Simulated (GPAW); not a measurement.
A run of GPAW 26.7.0 is set up as follows.

run.py

```python
from ase.eos import EquationOfState
from ase.io import Trajectory, read
from ase.units import GPa
from gpaw import GPAW, PW, setup_paths

setup_paths.insert(0, '.')

atoms = read('CaNi2.cif')
atoms.set_initial_magnetic_moments([1.0, 1.0, 1.0, 1.0, 0.0, 0.0])

traj = Trajectory('eos.traj', 'w')
volumes, energies = [], []
for x in [0.94, 0.96, 0.98, 1.0, 1.02, 1.04, 1.06]:
    a = atoms.copy()
    a.set_cell(atoms.cell * x**(1 / 3), scale_atoms=True)
    calc = GPAW(mode=PW(600),
                xc='PBE',
                kpts={'size': (4, 4, 4), 'gamma': True},
                occupations={'name': 'fermi-dirac', 'width': 0.05},
                nbands=69,
                convergence={'density': 1e-05, 'energy': 1e-05},
                maxiter=150,
                txt=f'eos-{x:.2f}.txt')
    a.calc = calc
    energies.append(a.get_potential_energy(force_consistent=True))
    volumes.append(a.get_volume())
    p = -a.get_stress()[:3].mean() / GPa
    calc.write(f'eos-{x:.2f}.gpw')
    traj.write(a)
    print(f'{x:.2f} {volumes[-1]:10.4f} A^3 {energies[-1]:14.6f} eV {p:9.3f} GPa', flush=True)

v0, e0, B = EquationOfState(volumes, energies, eos='birchmurnaghan').fit()
print(f'V0 = {v0:.4f} A^3, E0 = {e0:.6f} eV, B0 = {B / GPa:.2f} GPa')
```

The input CaNi2.cif:

```cif
data_CaNi2
_cell_length_a 5.03836900
_cell_length_b 5.03836900
_cell_length_c 5.03836900
_cell_angle_alpha 60.00000000
_cell_angle_beta 60.00000000
_cell_angle_gamma 60.00000000
_space_group_name_H-M_alt 'P1'
_space_group_name_Hall 'P 1'
_space_group_IT_number 1
loop_
_space_group_symop_operation_xyz
'x,y,z'
loop_
_atom_site_label
_atom_site_type_symbol
_atom_site_symmetry_multiplicity
_atom_site_Wyckoff_symbol
_atom_site_fract_x
_atom_site_fract_y
_atom_site_fract_z
_atom_site_occupancy
Ni1 Ni 1 a 0.1250000000 0.1250000000 0.6250000000 1
Ni2 Ni 1 a 0.1250000000 0.6250000000 0.1250000000 1
Ni3 Ni 1 a 0.6250000000 0.1250000000 0.1250000000 1
Ni4 Ni 1 a 0.1250000000 0.1250000000 0.1250000000 1
Ca1 Ca 1 a 0.7500000000 0.7500000000 0.7500000000 1
Ca2 Ca 1 a 0.5000000000 0.5000000000 0.5000000000 1
```

Potentials or basis: PAW data sets generated in the run's folder for this functional, pw.

Run with:

```sh
$ gpaw-setup -f PBE Ca Ni
$ OMP_NUM_THREADS=1 python run.py
```

(1) Predict the pressure derivative of the bulk modulus.

(2) What does it give for the bulk modulus?

Results:

(1) 4.4.

(2) 95 GPa.

Caveat: the k mesh is coarse (spacing up to 0.38 Å⁻¹), so the values aren't converged.

Timing: the PBE equation of state behind this (6 atoms in its input) took 16 min of wall time on one thread of Arm Neoverse V1. The host was shared with other jobs, which can slow a run.
